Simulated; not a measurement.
## CaC2 at several levels of theory

One geometry, relaxed with PBE, and single points on it; plane waves with PAW potentials, scalar-relativistic unless the row names spin-orbit coupling. No spin polarisation. Meshes are on the primitive cell of 6 atoms. Gaps are the least over mesh and band path; pressure is positive in compression. Smearing is Gaussian, 0.02 eV.

```yaml
crystal:
  lattice:
    - [3.30974, -2.07801, -0.00533]
    - [3.30974, 2.07801, -0.00533]
    - [-2.21732, 0.00000, 7.11358]
  atoms:
    - { symbol: Ca, position: [0.17729, 0.82271, 0.75000] }
    - { symbol: Ca, position: [0.82271, 0.17729, 0.25000] }
    - { symbol: C, position: [0.42153, 0.13743, 0.56146] }
    - { symbol: C, position: [0.86257, 0.57847, 0.93854] }
    - { symbol: C, position: [0.13743, 0.42153, 0.06146] }
    - { symbol: C, position: [0.57847, 0.86257, 0.43854] }
```

```
level cutoff (eV) k mesh gap (eV) pressure (GPa) rough cost with bands (core-min)
  PBE          420   8×8×4      2.05             0.0                               2.1
```

**Question.** What do r2SCAN, LDA give on the same cell?

**Answer.**
```json
{"level": "r2SCAN", "cutoff (eV)": "500", "k mesh": "8×8×4", "gap (eV)": "2.40", "pressure (GPa)": "-1.3", "rough cost with bands (core-min)": "3"}
{"level": "LDA", "cutoff (eV)": "420", "k mesh": "8×8×4", "gap (eV)": "1.90", "pressure (GPa)": "-5.2", "rough cost with bands (core-min)": "2.1"}
```

Hardware for the timed runs behind this: one thread of Arm Neoverse V1. The hosts were shared, and the program was a development build.
